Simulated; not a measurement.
# Equilibrium volume of InHg by functional

Space group R-3m:H (No. 166). a = 3.652 Å, b = 3.652 Å, c = 13.328 Å, α = 90.00°, β = 90.00°, γ = 120.00°
| atom | site | symmetry | x | y | z |
| --- | --- | --- | --- | --- | --- |
| In | 3b | -3m | 0.6667 | 0.3333 | 0.8333 |
| Hg | 3a | -3m | 0.0000 | 0.0000 | 0.0000 |

The runs use the primitive cell with vectors (1.826, 1.054, 4.443), (-1.826, 1.054, 4.443), (0.000, -2.108, 4.443) Å, to which the k mesh refers.

Structure from Materials Project entry mp-20132 (possibly hypothetical), not relaxed further.

No spin–orbit coupling, which matters for the heavy atoms here.

All-electron LAPW, scalar-relativistic.

Settings: a Γ-centred 12×12×12 k mesh, Fermi–Dirac smearing of 0.05 eV, basis error target 1 meV/atom, no spin polarisation.

With r²SCAN, a Birch–Murnaghan fit over five volumes gives V0 = 25.63 Å³/atom, B0 = 36.3 GPa and B0′ = 6.16. At the listed cell (25.65 Å³/atom) the functionals give these pressures:

```csv
functional,P (GPa)
r²SCAN,-0.03
LDA,-3.44
PBEsol,-1.59
PBE,2.06
```

Taking the stiffness at this cell, B = B0 + B0′P = 36.1 GPa, to hold for all functionals, estimate each one's zero-pressure volume for this shape.

Murnaghan's form from the cell, V0 = V (1 − B0′P/B)^(−1/B0′), gives PBEsol 24.67, PBE 27.52 Å³/atom, against 25.63 for r²SCAN; in length, PBEsol -1.3 %, PBE +2.4 % from r²SCAN. Each functional's own stiffness differs, by 20 to 30 % at times, and the shifts of volume are uncertain by as much. LDA lies too far from zero pressure for this estimate.

Cost: 8 timed runs behind this (inputs of 2 atoms) took 61 to 93 s of wall time each (median 71 s), on one thread (processor not recorded). The program was a development build.
